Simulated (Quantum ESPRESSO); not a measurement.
# MoW (Cmmm) in Quantum ESPRESSO: phonons with PBE

Aim: the phonons of MoW with PBE.

Program: Quantum ESPRESSO 7.5. These are calculated values, not measurements. Logs are shortened: lines on timing, memory, paths and dates and some standing lists are left out, and cuts for length are marked.

**1. The crystal as given**

Symmetry: Cmmm, No. 65, orthorhombic system. Conventional cell: a = 3.159 Å, b = 4.469 Å, c = 4.487 Å, α = 90.00°, β = 90.00°, γ = 90.00°. Around W (site symmetry mmm) lie 4 W at 2.74 Å and 4 Mo at 2.74 Å. Mo (site symmetry mmm) is surrounded by 4 Mo at 2.74 Å and 4 W at 2.74 Å.

The cell comes from a database or a generator and needn't be the stable form of this composition.

**2. Phonons, PBE**

The input, pw.in:

```
&CONTROL
  calculation = 'scf'
  prefix = 'pwscf'
  outdir = './tmp'
  pseudo_dir = './pseudo'
  tprnfor = .true.
  tstress = .true.
  disk_io = 'low'
/
&SYSTEM
  ibrav = 0
  celldm(1) = 8
  nat = 2
  ntyp = 2
  ecutwfc = 52
  ecutrho = 312
  nbnd = 21
  occupations = 'smearing'
  smearing = 'gaussian'
  degauss = 0.00999582
/
&ELECTRONS
  conv_thr = 4d-10
  electron_maxstep = 120
  mixing_beta = 0.5
/
ATOMIC_SPECIES
W    183.8400 W.GGA_PBE-JTH.UPF
Mo    95.9500 Mo.GGA_PBE-JTH.UPF
CELL_PARAMETERS alat
  0.3730514720449  -0.5277767409398   0.0000000000000
  0.3730514720449   0.5277767409398   0.0000000000000
  0.0000000000000   0.0000000000000   1.0598042459973
ATOMIC_POSITIONS crystal
W      0.5000000000    0.5000000000    0.5000000000
Mo     0.0000000000    0.0000000000    0.0000000000
K_POINTS automatic
10 10 6 0 0 0
```

The input, relax.in:

```
&CONTROL
  calculation = 'vc-relax'
  prefix = 'pwscf'
  outdir = './tmp'
  pseudo_dir = './pseudo'
  tprnfor = .true.
  tstress = .true.
  disk_io = 'low'
  nstep = 40
  forc_conv_thr = 0.0001
  etot_conv_thr = 1d-06
/
&SYSTEM
  ibrav = 0
  celldm(1) = 8
  nat = 2
  ntyp = 2
  ecutwfc = 52
  ecutrho = 312
  nbnd = 21
  occupations = 'smearing'
  smearing = 'gaussian'
  degauss = 0.00999582
/
&ELECTRONS
  conv_thr = 4d-10
  electron_maxstep = 120
  mixing_beta = 0.5
/
&IONS
  ion_dynamics = 'bfgs'
/
&CELL
  cell_dynamics = 'bfgs'
  press = 0
  press_conv_thr = 0.2
/
ATOMIC_SPECIES
W    183.8400 W.GGA_PBE-JTH.UPF
Mo    95.9500 Mo.GGA_PBE-JTH.UPF
CELL_PARAMETERS alat
  0.3730514720449  -0.5277767409398   0.0000000000000
  0.3730514720449   0.5277767409398   0.0000000000000
  0.0000000000000   0.0000000000000   1.0598042459973
ATOMIC_POSITIONS crystal
W      0.5000000000    0.5000000000    0.5000000000
Mo     0.0000000000    0.0000000000    0.0000000000
K_POINTS automatic
10 10 6 0 0 0
```

The input, scf2.in:

```
&CONTROL
  calculation = 'scf'
  prefix = 'pwscf'
  outdir = './tmp'
  pseudo_dir = './pseudo'
  tprnfor = .true.
  tstress = .true.
  disk_io = 'low'
/
&SYSTEM
  ibrav = 0
  celldm(1) = 8
  nat = 2
  ntyp = 2
  ecutwfc = 52
  ecutrho = 312
  nbnd = 21
  occupations = 'smearing'
  smearing = 'gaussian'
  degauss = 0.00999582
/
&ELECTRONS
  conv_thr = 1d-13
  electron_maxstep = 120
  mixing_beta = 0.5
  startingpot = 'file'
  startingwfc = 'file'
/
ATOMIC_SPECIES
W    183.8400 W.GGA_PBE-JTH.UPF
Mo    95.9500 Mo.GGA_PBE-JTH.UPF
CELL_PARAMETERS alat
  0.3753248527295  -0.5295672521910   0.0000000000000
  0.3753248527295   0.5295672521910   0.0000000000000
  0.0000000000000   0.0000000000000   1.0602416521634
ATOMIC_POSITIONS crystal
W      0.5000000000    0.5000000000    0.5000000000
Mo     0.0000000000    0.0000000000    0.0000000000
K_POINTS automatic
10 10 6 0 0 0
```

The input, ph.in:

```
phonons of MoW
&INPUTPH
  prefix = 'pwscf'
  outdir = './tmp'
  tr2_ph = 1d-18
  fildyn = 'dyn'
  niter_ph = 90
  alpha_mix(1) = 0.4
/
0.0000000000 0.0000000000 0.0000000000
```

The input, dynmat.in:

```
&INPUT
  fildyn = 'dyn'
  asr = 'crystal'
  filout = 'dynmat.disp'
  fileig = 'dynmat.eig'
/
```

Potentials or basis: JTH 2.0 PBE.

On the command line:

```console
> OMP_NUM_THREADS=1 pw.x -in pw.in > pw.out
> OMP_NUM_THREADS=1 pw.x -in relax.in > relax.out
> OMP_NUM_THREADS=1 pw.x -in scf2.in > scf2.out
> OMP_NUM_THREADS=1 ph.x -in ph.in > ph.out
> OMP_NUM_THREADS=1 dynmat.x -in dynmat.in > dynmat.out
```

pw.out:

```text
This program is part of the open-source Quantum ESPRESSO suite
     for quantum simulation of materials; please cite
         "P. Giannozzi et al., J. Phys.:Condens. Matter 21 395502 (2009);
         "P. Giannozzi et al., J. Phys.:Condens. Matter 29 465901 (2017);
         "P. Giannozzi et al., J. Chem. Phys. 152 154105 (2020);
     in publications or presentations arising from this work. More details at

     file W.GGA_PBE-JTH.UPF: wavefunction(s)  5S 6S 5P 6P 5D 0D renormalized
     file Mo.GGA_PBE-JTH.UPF: wavefunction(s)  4S 5S 4P 0P 4D 0D renormalized
     Message from routine setup:
     using ibrav=0 with symmetry is DISCOURAGED, use correct ibrav instead

     G-vector sticks info
     --------------------
     sticks:   dense  smooth     PW     G-vecs:    dense   smooth      PW
     Sum         627     411    137                19897    10845    2103

     Using Slab Decomposition

     bravais-lattice index     =            0
     lattice parameter (alat)  =       8.0000  a.u.
     unit-cell volume          =     213.6705 (a.u.)^3
     number of atoms/cell      =            2
     number of atomic types    =            2
     number of electrons       =        28.00
     number of Kohn-Sham states=           21
     kinetic-energy cutoff     =      52.0000  Ry
     charge density cutoff     =     312.0000  Ry
     scf convergence threshold =      4.0E-10
     mixing beta               =       0.5000
     number of iterations used =            8  plain     mixing
     Exchange-correlation= SLA PW PBX PBC
                           (   1   4   3   4   0   0   0)

     celldm(1)=   8.000000  celldm(2)=   0.000000  celldm(3)=   0.000000
     celldm(4)=   0.000000  celldm(5)=   0.000000  celldm(6)=   0.000000

     crystal axes: (cart. coord. in units of alat)
               a(1) = (   0.373051  -0.527777   0.000000 )
               a(2) = (   0.373051   0.527777   0.000000 )
               a(3) = (   0.000000   0.000000   1.059804 )

     reciprocal axes: (cart. coord. in units 2 pi/alat)
               b(1) = (  1.340298 -0.947370  0.000000 )
               b(2) = (  1.340298  0.947370 -0.000000 )
               b(3) = ( -0.000000  0.000000  0.943570 )

     PseudoPot. # 1 for W  read from file:
     W.GGA_PBE-JTH.UPF
     Pseudo is Projector augmented-wave + core cor, Zval = 14.0
     Generated using ATOMPAW code
     Shape of augmentation charge: BESSEL
     Using radial grid of 1121 points,  6 beta functions with:
                l(1) =   0
                l(2) =   0
                l(3) =   1
                l(4) =   1
                l(5) =   2
                l(6) =   2
     Q(r) pseudized with 0 coefficients

     PseudoPot. # 2 for Mo read from file:
     Mo.GGA_PBE-JTH.UPF
     Pseudo is Projector augmented-wave + core cor, Zval = 14.0
     Generated using ATOMPAW code
     Shape of augmentation charge: SINC**2
     Using radial grid of 1076 points,  6 beta functions with:
                l(1) =   0
                l(2) =   0
                l(3) =   1
                l(4) =   1
                l(5) =   2
                l(6) =   2
     Q(r) pseudized with 0 coefficients

     atomic species   valence    mass     pseudopotential
     W                14.00   183.84000     W ( 1.00)
     Mo               14.00    95.95000     Mo( 1.00)

      8 Sym. Ops., with inversion, found

   Cartesian axes

     site n.     atom                  positions (alat units)
         1        W      tau(   1) = (   0.3730515   0.0000000   0.5299021  )
         2        Mo     tau(   2) = (   0.0000000   0.0000000   0.0000000  )

     number of k points=   124  Gaussian smearing, width (Ry)=  0.0100

     Number of k-points >= 100: set verbosity='high' to print them.

     Dense  grid:    19897 G-vectors     FFT dimensions: (  30,  30,  48)

     Smooth grid:    10845 G-vectors     FFT dimensions: (  24,  24,  40)

     Check: negative core charge=   -0.000005

     Initial potential from superposition of free atoms

     starting charge      27.9982, renormalised to      28.0000
     Starting wfcs are   36 randomized atomic wfcs

     Self-consistent Calculation

     iteration #  1     ecut=    52.00 Ry     beta= 0.50
     Davidson diagonalization with overlap
     ethr =  1.00E-02,  avg # of iterations =  3.0

     total energy              =   -1123.98150162 Ry
     estimated scf accuracy    <       0.48194608 Ry

     iteration #  2     ecut=    52.00 Ry     beta= 0.50
     Davidson diagonalization with overlap
     ethr =  1.72E-03,  avg # of iterations =  2.5

     total energy              =   -1123.75082834 Ry
     estimated scf accuracy    <       3.46101668 Ry

     iteration #  3     ecut=    52.00 Ry     beta= 0.50
     Davidson diagonalization with overlap
     ethr =  1.72E-03,  avg # of iterations =  2.0

     total energy              =   -1124.16719405 Ry
     estimated scf accuracy    <       0.07936025 Ry

     iteration #  4     ecut=    52.00 Ry     beta= 0.50
     Davidson diagonalization with overlap
     ethr =  2.83E-04,  avg # of iterations =  1.2

     total energy              =   -1124.17302418 Ry
     estimated scf accuracy    <       0.00187554 Ry

     iteration #  5     ecut=    52.00 Ry     beta= 0.50
     Davidson diagonalization with overlap
     ethr =  6.70E-06,  avg # of iterations =  3.2

     total energy              =   -1124.17330175 Ry
     estimated scf accuracy    <       0.00058799 Ry

     iteration #  6     ecut=    52.00 Ry     beta= 0.50
     Davidson diagonalization with overlap
     ethr =  2.10E-06,  avg # of iterations =  1.7

     total energy              =   -1124.17337609 Ry
     estimated scf accuracy    <       0.00000931 Ry

     iteration #  7     ecut=    52.00 Ry     beta= 0.50
     Davidson diagonalization with overlap
     ethr =  3.33E-08,  avg # of iterations =  2.2

     total energy              =   -1124.17337803 Ry
     estimated scf accuracy    <       0.00000127 Ry

     iteration #  8     ecut=    52.00 Ry     beta= 0.50
     Davidson diagonalization with overlap
     ethr =  4.55E-09,  avg # of iterations =  2.0

     total energy              =   -1124.17337820 Ry
     estimated scf accuracy    <       0.00000006 Ry

     iteration #  9     ecut=    52.00 Ry     beta= 0.50
     Davidson diagonalization with overlap
     ethr =  2.23E-10,  avg # of iterations =  2.0

     total energy              =   -1124.17337821 Ry
     estimated scf accuracy    <          5.0E-09 Ry

     iteration # 10     ecut=    52.00 Ry     beta= 0.50
     Davidson diagonalization with overlap
     ethr =  1.77E-11,  avg # of iterations =  2.0

     End of self-consistent calculation

     Number of k-points >= 100: set verbosity='high' to print the bands.

     the Fermi energy is    21.2201 ev

!    total energy              =   -1124.17337821 Ry
     total all-electron energy =     -1124.173378 Ry
     estimated scf accuracy    <          3.8E-10 Ry
     smearing contrib. (-TS)   =      -0.00093699 Ry
     internal energy E=F+TS    =   -1124.17244122 Ry

     The total energy is F=E-TS. E is the sum of the following terms:
     one-electron contribution =     -25.25572797 Ry
     hartree contribution      =      40.54377447 Ry
     xc contribution           =     -44.15076848 Ry
     ewald contribution        =    -238.62375603 Ry
     one-center paw contrib.   =    -856.68596321 Ry

     convergence has been achieved in  10 iterations

     Forces acting on atoms (cartesian axes, Ry/au):

     atom    1 type  1   force =     0.00000000    0.00000000    0.00000000
     atom    2 type  2   force =     0.00000000    0.00000000    0.00000000

     Total force =     0.000000     Total SCF correction =     0.000000

     Computing stress (Cartesian axis) and pressure

          total   stress  (Ry/bohr**3)                   (kbar)     P=       28.51
   0.00025662   0.00000000   0.00000000           37.75        0.00        0.00
   0.00000000   0.00019080   0.00000000            0.00       28.07        0.00
   0.00000000   0.00000000   0.00013395            0.00        0.00       19.70

=------------------------------------------------------------------------------=
   JOB DONE.
=------------------------------------------------------------------------------=
```

scf2.out:

```text
This program is part of the open-source Quantum ESPRESSO suite
     for quantum simulation of materials; please cite
         "P. Giannozzi et al., J. Phys.:Condens. Matter 21 395502 (2009);
         "P. Giannozzi et al., J. Phys.:Condens. Matter 29 465901 (2017);
         "P. Giannozzi et al., J. Chem. Phys. 152 154105 (2020);
[... 154 lines left out ...]
   0.00000000   0.00000164   0.00000000            0.00        0.24        0.00
   0.00000000   0.00000000   0.00000036            0.00        0.00        0.05

=------------------------------------------------------------------------------=
   JOB DONE.
=------------------------------------------------------------------------------=
```

It took 14 min on 1 thread of Intel Xeon 6975P-C (Granite Rapids), shared host; peak memory 0.17 GiB.

Results:

```
Free energy                            : -15295.1615 eV
Relaxed volume                         : 15.99 Å³/atom
Relaxed cell                           : a = 2.748 Å, b = 2.748 Å, c = 4.488 Å, α = 90.00°, β = 90.00°, γ = 109.35°
Space group after relaxing (to 0.05 Å) : Cmmm (No. 65)
Pressure after relaxing                : 0.0 GPa
Band gap on the k mesh                 : none (metal or under the smearing width)
Highest phonon frequency at Γ          : 249 cm⁻¹
```

The path:
```tsv
step	energy change (eV)	largest force (eV/Å)	pressure (GPa)	volume (Å³)
1	0.0000	0.0000	2.85	31.66
2	-0.0026	0.0000	-1.28	32.13
3	-0.0032	0.0000	-0.07	31.99
4	-0.0033	0.0000	0.02	31.97
5	-0.0033	0.0000	0.01	31.98
6	-0.0033	0.0000	0.00	31.98
```

Final structure:
```
CELL_PARAMETERS angstrom
1.58891 -2.24188 0.00000
1.58891 2.24188 0.00000
0.00000 0.00000 4.48845
ATOMIC_POSITIONS crystal
W 0.50000 0.50000 0.50000
Mo 0.00000 0.00000 0.00000
```

Phonon frequencies in cm⁻¹ (negative: imaginary):
| q point | frequencies |
| --- | --- |
| (0.000, 0.000, 0.000) | -6 -3 -3 137 168 249 |

Optical modes at Γ, degenerate ones joined:
| cm⁻¹ | components | symmetry | active in |
| --- | --- | --- | --- |
| 137 | 1 | B2u | IR |
| 168 | 1 | B3u | IR |
| 249 | 1 | B1u | IR |

Caveat: the mesh is thin for the phonons of a metal. The run has no spin-orbit coupling, so splittings on W are missing.
